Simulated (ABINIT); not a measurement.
NbB2, 3 atoms in the cell. Symmetry: P6/mmm, No. 191, hexagonal system. Conventional cell: a = 3.086 Å, b = 3.086 Å, c = 3.306 Å, α = 90.00°, β = 90.00°, γ = 120.00°. Nb (site symmetry 6/mmm) has 12 B at 2.43 Å as nearest neighbours. B (site symmetry -6m2) is surrounded by 3 B at 1.78 Å. 

```yaml
Program: ABINIT 10.8.3 (patched build)
Task: band structure
Functional: rPW86PBE
Potentials_or_basis: JTH PAW PBE v2.0
Cutoff: 408 eV
k_mesh: 10 × 10 × 8
Occupations: fermi-dirac, width 0.05 eV
Spin: spin-orbit coupling, no magnetisation
Fine-grid_cutoff: 816.342 eV
Exchange_and_correlation_inside_the_PAW_spheres: full angular mesh (pawxcdev 0, this build's default; the released program takes 1)
```

Potentials or basis: JTH PAW PBE v2.0.

Run with:

```console
$ abinit run.abi > log 2>&1
```

Hardware: 1 thread of Arm Neoverse V2, with other jobs on the host.

Task: How long does it take, and how much memory?

Result: Wall time 110 s on 1 thread of Arm Neoverse V2, with other jobs on the host, peak memory 0.13 GiB. Counts: scf iterations 11, mpi ranks 1, k points 82, bands 28, plane waves 521.
